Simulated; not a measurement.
# Band edges of GaP (F-43m)

```
CELL_PARAMETERS angstrom
0.00000 2.72525 2.72525
2.72525 0.00000 2.72525
2.72525 2.72525 0.00000
ATOMIC_POSITIONS crystal
Ga 0.00000 0.00000 0.00000
P 0.75000 0.75000 0.75000
```

Conventional cell: a = 5.451 Å, b = 5.451 Å, c = 5.451 Å, α = 90.00°, β = 90.00°, γ = 90.00°. Ga (atom 1) has 4 P at 2.36 Å as nearest neighbours. Around P (atom 2) lie 4 Ga at 2.36 Å.

Unless marked otherwise, the numbers come from r²SCAN, all-electron LAPW, scalar-relativistic. k mesh 8×8×8, fixed occupations, basis error target 1 meV/atom. The cell was relaxed by PAW under this functional.

Extrema are searched on a 12×12×12 mesh and refined by Newton steps; masses come from band slopes 0.005 Å⁻¹ away, 1/m* = (1/ħ²) d²E/dk², negative for holes (the finite step makes the lightest masses up to about 3 % heavy). k is in units of the reciprocal vectors.

Q: Where are the band edges, and is the gap direct?

A: The valence maximum lies at Gamma (0.000, 0.000, 0.000) and the conduction minimum at (0.000, 0.425, 0.425), so the generalised Kohn-Sham gap of 1.845 eV is indirect; the least direct gap on the mesh is 2.362 eV. A further conduction extremum at L (0.000, 0.000, -0.500) lies 0.199 eV from the edge (4 equivalent points). A further conduction extremum at Gamma (0.000, 0.000, 0.000) lies 0.517 eV from the edge (1 equivalent point).

Q: What are the electron masses at the edge?

A: The principal masses are 0.225, 0.225, 1.03 mₑ. One valley has a density-of-states mass (m₁m₂m₃)^(1/3) = 0.374; 6 valleys give N^(2/3) times that, 1.23; the direction-averaged conductivity mass 3/Σ(1/mᵢ) is 0.305 mₑ.

Q: Several bands lie at or near the hole edge, or its surface isn't an ellipsoid. What are the masses by direction?

A: 

```csv
direction,branch from the edge,its level at the point (eV from the edge),m*/mₑ
100,1,0.000,-0.368
100,2,0.000,-0.368
100,3,0.000,-0.126
110,1,0.000,-2.62
110,2,0.000,-0.368
110,3,0.000,-0.0972
111,1,0.000,-0.862
111,2,0.000,-0.862
111,3,0.000,-0.0904
11-2,1,0.000,-0.972
11-2,2,0.000,-0.516
11-2,3,0.000,-0.096
```

Q: Along the Cartesian direction 010 the conduction slope is 0.1691 eV·Å one step out. What is it four steps out, and what does that say?

A: 0.6752 eV·Å, 3.992 times the first; a parabola would give 4, so the band is nearly parabolic here.

Q: What electronic dielectric constant and refractive index follow from the same bands (independent particles)?

A: ε∞ = (9.56, 9.56, 9.56), so n ≈ √ε∞ = 3.09 (mean over directions) well under the gap and the normal reflectivity is ((n − 1)/(n + 1))² = 0.261. With the conductivity mass, a hydrogenic donor screened by ε∞ alone would bind by 13.6 eV × m*/ε∞² = 45 meV; static screening by the ions makes it shallower. Local fields, left out here, lower ε∞ by several per cent.

Q: What gap does PAW give in the same cell?

A: 1.843 eV, -2 meV from the LAPW value.

Q: Cells strained by ±0.5 % (all lengths, zz alone, equal engineering shears γ in yz, zx, xy; ions relaxed) give deformation potentials. How do the edge levels move, in eV per unit strain against the centre of the top valence set?

A: 

| point | k | side | bands | level (eV) | d/dlnV | d/dε_zz | d/dγ | split/ε_zz | split/γ |
| --- | --- | --- | --- | --- | --- | --- | --- | --- | --- |
| Gamma | 0.00 0.00 0.00 | valence | 3 | 0.000 | 0.00 | 0.00 | 0.00* | 5.95 | 11.82 |
| Gamma | 0.00 0.00 0.00 | conduction | 1 | 2.362 | -8.83 | -8.83 | -0.03* | – | – |
| general | 0.00 0.43 0.43 | valence | 2 | -2.704 | 3.52 | 1.18 | 0.00 | 1.01 | 12.30 |
| general | 0.00 0.43 0.43 | conduction | 1 | 1.845 | 1.66 | -1.39 | 0.00 | – | – |
| general | 0.43 0.43 0.00 | valence | 2 | -2.704 | 3.52 | 8.20 | 0.00 | 0.00 | 12.30 |
| general | 0.43 0.43 0.00 | conduction | 1 | 1.845 | 1.66 | 7.77 | 0.00 | – | – |
| L | 0.00 -0.50 0.00 | valence | 2 | -1.170 | 1.52 | 1.52 | -2.56 | 8.64 | 6.25 |
| L | 0.00 -0.50 0.00 | conduction | 1 | 2.044 | -3.28 | -3.28 | -5.31 | – | – |
| L | -0.50 -0.50 -0.50 | valence | 2 | -1.170 | 1.52 | 1.52 | 7.67 | 8.64 | 0.00 |
| L | -0.50 -0.50 -0.50 | conduction | 1 | 2.044 | -3.28 | -3.28 | 15.91 | – | – |
| X | 0.50 0.50 0.00 | valence | 2 | -2.802 | 3.62 | 8.42 | 0.00* | 0.00 | 12.39 |
| X | 0.50 0.50 0.00 | conduction | 1 | 1.908 | 2.03 | 6.94 | 0.01* | – | – |
| X | 0.50 0.00 0.50 | valence | 2 | -2.802 | 3.62 | 1.23 | 0.00* | 0.75 | 12.39 |
| X | 0.50 0.00 0.50 | conduction | 1 | 1.908 | 2.03 | -0.42 | 0.01* | – | – |

For the triplet at Γ the single level moves against the pair by 3bε_zz and by 3√3 d (γ/2), so b = -1.98 eV and d = -4.55 eV.

Sets with another level within 0.15 eV are left out, since it mixes in under strain; the reference set stays in any case. Entries marked * vanish by symmetry to first order; what they show is the residue of the finite step. These cells use a basis error target of 0.5 meV/atom.

Keep in mind: no spin-orbit coupling on heavy atoms; semilocal gaps are low, and what follows the gap (onsets, screening, light masses) shifts with it; without spin-orbit coupling, bands that meet at the valence top are not the light and heavy holes of experiment; the frozen-core PAW files of the compared runs were fitted under PBE, their cores solved anew for this functional.

Cost: 12 timed runs behind this (inputs of 2 atoms) took 11 s to 1.9 min of wall time each (median 35 s), on one thread of Arm Neoverse V1. Among them: r2SCAN band structure, 50 s. Launch command: `dft run input.yaml --threads 1 --pin off --max-ram 3072MiB --backend cpu --events-out ev --progress --plain --runs-dir out`. The hosts were shared, so the times are rough. The program was a development build.
